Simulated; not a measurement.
**Quadrupolar parameters in K₂LiAlH₆**

The cell is a Materials Project structure (computed, not necessarily an observed phase), taken as it stands.

Space group R-3m:H (No. 166); a = 5.5484, c = 27.0436 Å, γ = 120.00°.

| site | Wyckoff | site symmetry | x | y | z |
| --- | --- | --- | --- | --- | --- |
| K1 | 6c | 3m | 0.0000 | 0.0000 | 0.1271 |
| K3 | 6c | 3m | 0.0000 | 0.0000 | 0.2865 |
| Li | 6c | 3m | 0.0000 | 0.0000 | 0.4079 |
| Al7 | 3a | -3m | 0.0000 | 0.0000 | 0.0000 |
| Al8 | 3b | -3m | 0.0000 | 0.0000 | 0.5000 |
| H9 | 18h | .m | 0.8178 | 0.6356 | 0.3706 |
| H15 | 18h | .m | 0.8557 | 0.7115 | 0.5393 |

One atom of each set is listed; the run and its k-mesh use a cell of 20 atoms with edges of 9.57, 9.57, 9.57 Å.

Level of theory: DFT, PBE, plane waves and PAW, scalar-relativistic, 420 eV cutoff, Γ-centred 6×6×6 k-points, Fermi–Dirac smearing 0.02 eV.

V_zz is the principal component of the electric field gradient with the largest magnitude, η = (V_xx − V_yy)/V_zz and C_Q = eQV_zz/h.

K-39: I = 3/2, Q = 60.30 mb; ⁶Li: I = 1, Q = -0.8080 mb; 27Al: I = 5/2, Q = 146.6 mb; ²H: I = 1, Q = 2.858 mb. Nuclear quadrupole moments: year-2017 set (Pyykkö).

Task: What field gradients does the calculation give at each kind of site?

Result: 

```tsv
site	atoms	first shell	V_zz (10²¹ V/m²)	η	C_Q (MHz)
K1	2	12 H at 2.78–2.83 Å	0.18	0.00	0.261
K3	2	12 H at 2.79–2.87 Å	0.52	0.00	0.765
Li	2	6 H at 1.99–2.02 Å	0.023	0.00	0.000
Al7	1	6 H at 1.77 Å	-0.041	0.00	-0.145
Al8	1	6 H at 1.75 Å	-0.70	0.00	-2.48
H9	6	1 Al at 1.77 Å, 1 Li at 2.02 Å, angle 175°; also 4 K at 2.79–2.87 Å	0.65	0.03	0.045
H15	6	1 Al at 1.75 Å, 1 Li at 1.99 Å, angle 83°; also 4 K at 2.78–2.84 Å	0.52	0.26	0.036
```

An axis of threefold or higher order runs through K1, K3, Li, Al7 and Al8, so V_zz lies along it and η is zero. At H9 and H15 V_zz points along the shorter of its two bonds, to Al (within 2°) in each case.

Hardware: 1 thread of AMD EPYC 7R13 Processor (Zen 3) (x86_64; 16 cores open to the job, memory cap 2.5 GiB, no GPU), a shared host with a load of 0.8 a core. Wall time 31 s, CPU time 31 s, peak memory 0.68 GiB.
